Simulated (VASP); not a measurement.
Input of a VASP 6.6.1 run:

File INCAR:

```
SYSTEM = SbAs
PREC = Accurate
ENCUT = 550
EDIFF = 1E-7
ISMEAR = 0
SIGMA = 0.1
LREAL = .False.
LASPH = .True.
NELM = 60
ALGO = Fast
ISIF = 2
LWAVE = .False.
LCHARG = .False.
GGA = PE
```

File KPOINTS:

```
regular mesh
0
Gamma
  8 8 8
  0 0 0
```

Contents of POSCAR:

```
SbAs
1.0
    2.0127500000      1.1620617543      3.6123333333
   -2.0127500000      1.1620617543      3.6123333333
    0.0000000000     -2.3241235086      3.6123333333
Sb As
1 1
Direct
    0.5000000000      0.5000000000      0.5000000000
    0.0000000000      0.0000000000      0.0000000000
```

Potentials or basis: VASP PAW PBE potentials, release 64 (Sb_d_GW, As_GW).

Launch:

```bash
$ cat potpaw_PBE.64/Sb_d_GW/POTCAR potpaw_PBE.64/As_GW/POTCAR > POTCAR
$ mpirun -np 1 vasp_std > vasp.out
```

(1) Predict the band gap on the k mesh.

(2) Predict the pressure.

## Answers

(1) none (metal or under the smearing width).

(2) -1.2 GPa.

Timing: the PBE single point behind this (2 atoms in its input) took 95 s on one MPI rank of AMD EPYC 9R45 (Zen 5). The host was shared, so the time is rough.
